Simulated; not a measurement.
# SnPb₂O₄, one structure, two calculations

Cell: a computed structure from the Materials Project (it need not be an observed phase), atoms as given.

```cif
data_SnPb2O4
_symmetry_space_group_name_H-M 'P4_2/mbc'
_symmetry_Int_Tables_number 135
_cell_length_a 8.8020
_cell_length_b 8.8020
_cell_length_c 6.3584
_cell_angle_alpha 90.000
_cell_angle_beta 90.000
_cell_angle_gamma 90.000
loop_
_atom_site_label
_atom_site_type_symbol
_atom_site_symmetry_multiplicity
_atom_site_Wyckoff_symbol
_atom_site_fract_x
_atom_site_fract_y
_atom_site_fract_z
Sn Sn 4 d 0.0000 0.5000 0.7500
Pb Pb 8 h 0.3575 0.6611 0.0000
O13 O 8 h 0.3761 0.0961 0.5000
O21 O 8 g 0.1653 0.3347 0.7500
```

One atom of each set is listed.

First run. All values are calculated (DFT, PBE, plane waves and PAW, scalar-relativistic, 420 eV cutoff, Γ-centred 3×3×3 k-points, Fermi–Dirac smearing 0.02 eV), not measured.

| site | V_zz (10²¹ V/m²) | η |
| --- | --- | --- |
| Sn | 7.30 | 0.34 |
| Pb | -31.8 | 0.42 |
| O13 | -5.75 | 0.41 |
| O21 | -7.74 | 0.25 |

Second run. The same atoms and settings, except that the functional is r2SCAN and the cutoff is 500 eV.

Question: What does the second run give?

Answer: 

```tsv
site	V_zz	η	change of V_zz
Sn	7.21	0.39	-0.09
Pb	-34.4	0.41	-2.59
O13	-5.82	0.43	-0.07
O21	-7.58	0.26	+0.16
```

The largest change of V_zz is on Pb, from -31.8 to -34.4. In per cent, |V_zz| changes by -1 on Sn, +8 on Pb, -2 to +1 on O (all sites that start above 0.5). Isomer shifts (Sn against SnO₂, from the density at the nucleus and a line fitted to measured compounds for each functional; the lines scatter by about 0.1 mm/s, so smaller changes between functionals mean little): Sn 0.18 → 0.19 mm/s.

Spin–orbit coupling is left out, which by the program's warning shifts gradients at and beside heavy atoms such as Pb by some per cent, and by up to a factor of two.
For the first run: The largest force is 0.3 eV/Å, so the atoms aren't at the calculated equilibrium and relaxing them would move these values.
For the second run: With these PAW files V_zz is typically within 2 to 3 % of all-electron values, but misses above 10 % occur on Sn.

Run times: of two timed runs behind this (inputs of 28 atoms), the shorter took 56 s of wall time and the longer 2.1 min, on one thread of Intel Xeon Platinum 8488C (Sapphire Rapids). Launch command: `dft run input.yaml --threads 1 --pin off --max-ram 2560MiB --backend cpu --events-out ev --progress --plain --runs-dir out`. The hosts were shared, and the program was a development build.
